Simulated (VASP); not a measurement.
Write the native input for VASP 6.6.1 that does the following.

| Item | Value |
| --- | --- |
| Task | single point |
| Functional | PBEsol |
| Potentials or basis | VASP PAW PBE potentials, release 64 (As, Co, Ca_sv) |
| Cutoff | 520 eV |
| k mesh | 7 × 7 × 7 |
| Occupations | fermi-dirac, width 0.05 eV |
| Spin | collinear spin, ferromagnetic start |
| Starting moments | [0.0, 0.0, 3.5, 3.5, 0.0] μB |
| Further INCAR settings | ALGO = Fast; EDIFF = 1e-07; NBANDS = 31 |

The structure of CaCo2As2 lies in POSCAR:

```
CaCo2As2
1.0
   -2.0043614094      2.0043614094      5.0470084001
    2.0043614094     -2.0043614094      5.0470084001
    2.0043614094      2.0043614094     -5.0470084001
As Co Ca
2 2 1
Direct
    0.6365161600      0.6365161600      0.0000000000
    0.3634838400      0.3634838400      0.0000000000
    0.2500000000      0.7500000000      0.5000000000
    0.7500000000      0.2500000000      0.5000000000
    0.0000000000      0.0000000000      0.0000000000
```

The cell is a database's computed one.

One way to write it, as run:

INCAR

```
PREC = Accurate ; ENCUT = 520
EDIFF = 1E-7 ; ISMEAR = -1
SIGMA = 0.05 ; LREAL = F
LASPH = T ; NELM = 120
ALGO = Fast ; ISIF = 2
LWAVE = F ; LCHARG = F
ISPIN = 2 ; MAGMOM = 0 0 3.5 3.5 0
LORBIT = 11 ; LMAXMIX = 4
GGA = PS ; NBANDS = 31
```

KPOINTS

```
Automatic mesh
0
Gamma
  7 7 7
```

Potentials or basis: VASP PAW PBE potentials, release 64 (As, Co, Ca_sv).

Run with:

```console
$ cat potpaw_PBE.64/As/POTCAR potpaw_PBE.64/Co/POTCAR potpaw_PBE.64/Ca_sv/POTCAR > POTCAR
$ mpirun -np 1 vasp_std > vasp.out
```

It gave:

```yaml
Pressure: -2.3 GPa
Largest_force: 0.146 eV/Å
Band_gap_on_the_k_mesh: none (metal or under the smearing width)
Net_moment: 1.33 μB per cell
Site_moments: As +0.00; Co +0.65; Ca +0.01 μB
Valence_electrons_inside_the_program's_atomic_spheres: As 2.85; Co 8.41; Ca 8.17
```

Caveat: the PAW data sets were made with another functional, which shifts forces and pressure a little.

Run time: 5.6 min on 1 thread of Intel(R) Xeon(R) 6975P-C (Granite Rapids), on a shared host, peak memory 0.51 GiB.
